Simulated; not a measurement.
**Relaxing Al$_{18}$BiAs$_{17}$**

The calculation used DFT PBE, scalar-relativistic, plane waves, PAW. Settings: 420 eV cutoff, 2×2×2 k-mesh, shifted by half a step, Gaussian smearing of 0.01 eV, collinear spin.

What was changed: Bi on a As site (Wyckoff letter b), charge +1, atoms relaxed at the host's cell.

Spin-orbit coupling is left out, which matters for the bands and energies of heavy elements. The starting moments were lost, and the run ended without a moment.

In a supercell of 36 atoms the defect feels its periodic images.

Command:

```bash
dft run input.yaml --threads 4 --pin off --max-ram 10240MiB --backend cpu --events-out ev --progress --plain --runs-dir out
```

Input:

```yaml
crystal:
  lattice:
    - [-6.0624807896, 3.5001749158, -6.6411715163]
    - [6.0624807896, 3.5001749158, -6.6411715163]
    - [0.0, -7.0003498317, -6.6411715163]
  atoms:
    - { symbol: Al, position: [0.4539857319, 0.1199764826, 0.4541852519], spin: 0.2 }
    - { symbol: Al, position: [0.7752832247, 0.1120269991, 0.1102178017] }
    - { symbol: Al, position: [0.1101528873, 0.4424950965, 0.4449435661] }
    - { symbol: Al, position: [0.7752407191, 0.7773360973, 0.4449309087] }
    - { symbol: Al, position: [0.4448441611, 0.4424542932, 0.110236534] }
    - { symbol: Al, position: [0.1101824418, 0.1120468515, 0.775358463] }
    - { symbol: Al, position: [0.7775051413, 0.4446871558, 0.7776024548] }
    - { symbol: Al, position: [0.1108223629, 0.7780597248, 0.1109944175] }
    - { symbol: Al, position: [0.4448053519, 0.7773209103, 0.7753897466] }
    - { symbol: Al, position: [0.0342826697, 0.0625544323, 0.3935556842], spin: 0.2 }
    - { symbol: Al, position: [0.3917598387, 0.0592809386, 0.0354776124], spin: 0.2 }
    - { symbol: Al, position: [0.7242092564, 0.3914450915, 0.3888327858] }
    - { symbol: Al, position: [0.3889730137, 0.7046524809, 0.3925375955], spin: 0.2 }
    - { symbol: Al, position: [0.054709028, 0.3887542289, 0.0547945425] }
    - { symbol: Al, position: [0.7242601838, 0.0559228354, 0.7243008102] }
    - { symbol: Al, position: [0.3887748606, 0.3914100544, 0.7243019623] }
    - { symbol: Al, position: [0.7215367865, 0.7218662548, 0.0548203868] }
    - { symbol: Al, position: [0.0547013177, 0.7219021187, 0.7216434412] }
    - { symbol: Bi, position: [0.3214728706, 0.9858666324, 0.3160643908], spin: 0.2 }
    - { symbol: As, position: [0.6544433716, 0.9859835358, 0.9843555217] }
    - { symbol: As, position: [0.9842396373, 0.3216516239, 0.3189136264] }
    - { symbol: As, position: [0.6543320863, 0.651505047, 0.3189209648] }
    - { symbol: As, position: [0.3188397536, 0.3215834341, 0.9843540163] }
    - { symbol: As, position: [0.9843064281, 0.9860213145, 0.6544909793] }
    - { symbol: As, position: [0.6526776234, 0.3198266439, 0.6527325752] }
    - { symbol: As, position: [0.9857806763, 0.6530262088, 0.9859223869] }
    - { symbol: As, position: [0.3188157394, 0.6514617936, 0.6544847025] }
    - { symbol: As, position: [0.9250270285, 0.9290389211, 0.2619584885] }
    - { symbol: As, position: [0.2618055833, 0.9290084032, 0.9251547781] }
    - { symbol: As, position: [0.6008847985, 0.2680517047, 0.2635163564] }
    - { symbol: As, position: [0.2618263921, 0.5922189213, 0.2619118785] }
    - { symbol: As, position: [0.9301938731, 0.2635172008, 0.930260927] }
    - { symbol: As, position: [0.6008663585, 0.9305941535, 0.6009835075] }
    - { symbol: As, position: [0.2634403898, 0.2680518658, 0.600929306] }
    - { symbol: As, position: [0.5963154417, 0.5973506449, 0.9302746455] }
    - { symbol: As, position: [0.9301500414, 0.5973792851, 0.5964228675] }
  host:
    lattice:
      - [4.0416538597, 0.0, 0.0]
      - [-2.0208269299, 3.5001749158, 0.0]
      - [0.0, 0.0, 6.6411715163]
    atoms:
      - { symbol: Al, position: [0.3333333333, 0.6666666667, 0.0006951204] }
      - { symbol: Al, position: [0.6666666667, 0.3333333333, 0.5006951204] }
      - { symbol: As, position: [0.3333333333, 0.6666666667, 0.3753048796] }
      - { symbol: As, position: [0.6666666667, 0.3333333333, 0.8753048796] }
total_charge: 1
basis:
  ecutwfc: 420
  xc_grid: 2
kpoints:
  mp_grid: { grid: [2, 2, 2], shift: [0.5, 0.5, 0.5] }
hamiltonian:
  xc: pbe
scf:
  occupations: { method: gaussian, width: 0.01 }
output:
  forces: true
  stress: false
  eigenvalues: true
  populations: true
  charged_corrections:
    defect_position: [0.31934282, 0.98600948, 0.31934282]
    epsilon: [[11.246, 0.0, 0.0], [0.0, 11.246, 0.0], [0.0, 0.0, 12.0316]]
  write_density: true
  write_potential: true
  elf: true
  volumetric_format: npy
magnetization:
  spin_polarized: true
relax:
  adjacent_minimum: "off"
  f_tol: 0.025
  max_steps: 45
```

F is the free energy.

Steps:

```json
{"step": "1", "F − F(1) (eV)": "0.0000", "largest force component (eV/Å)": "0.489"}
{"step": "2", "F − F(1) (eV)": "-0.0459", "largest force component (eV/Å)": "0.354"}
{"step": "3", "F − F(1) (eV)": "-0.0620", "largest force component (eV/Å)": "0.016"}
{"step": "4", "F − F(1) (eV)": "-0.0620", "largest force component (eV/Å)": "0.016"}
```

Relaxed structure:

```
CELL_PARAMETERS angstrom
-6.06248 3.50017 -6.64117
6.06248 3.50017 -6.64117
0.00000 -7.00035 -6.64117
ATOMIC_POSITIONS crystal
Al 0.45497 0.12250 0.45529
Al 0.77575 0.11268 0.10999
Al 0.10989 0.44311 0.44544
Al 0.77577 0.77721 0.44546
Al 0.44542 0.44300 0.11000
Al 0.10987 0.11272 0.77588
Al 0.77748 0.44476 0.77752
Al 0.11086 0.77799 0.11078
Al 0.44545 0.77723 0.77580
Al 0.03126 0.05946 0.39220
Al 0.39215 0.05947 0.03146
Al 0.72344 0.39076 0.38911
Al 0.39213 0.69879 0.39225
Al 0.05367 0.38917 0.05386
Al 0.72346 0.05637 0.72349
Al 0.38890 0.39085 0.72364
Al 0.72158 0.72110 0.05384
Al 0.05370 0.72108 0.72194
Bi 0.32033 0.98779 0.32052
As 0.65488 0.98580 0.98547
As 0.98543 0.32222 0.31851
As 0.65486 0.65276 0.31852
As 0.31836 0.32223 0.98559
As 0.98545 0.98574 0.65498
As 0.65281 0.32020 0.65296
As 0.98587 0.65343 0.98620
As 0.31844 0.65280 0.65499
As 0.92466 0.92879 0.26158
As 0.26163 0.92888 0.92465
As 0.60098 0.26830 0.26323
As 0.26168 0.59191 0.26170
As 0.92985 0.26395 0.93002
As 0.60100 0.93045 0.60108
As 0.26300 0.26847 0.60119
As 0.59655 0.59713 0.92994
As 0.92989 0.59724 0.59670
```

The run converged. Time: 5 min on 4 threads of Arm Neoverse V1, on a shared host, peak memory 3.5 GiB.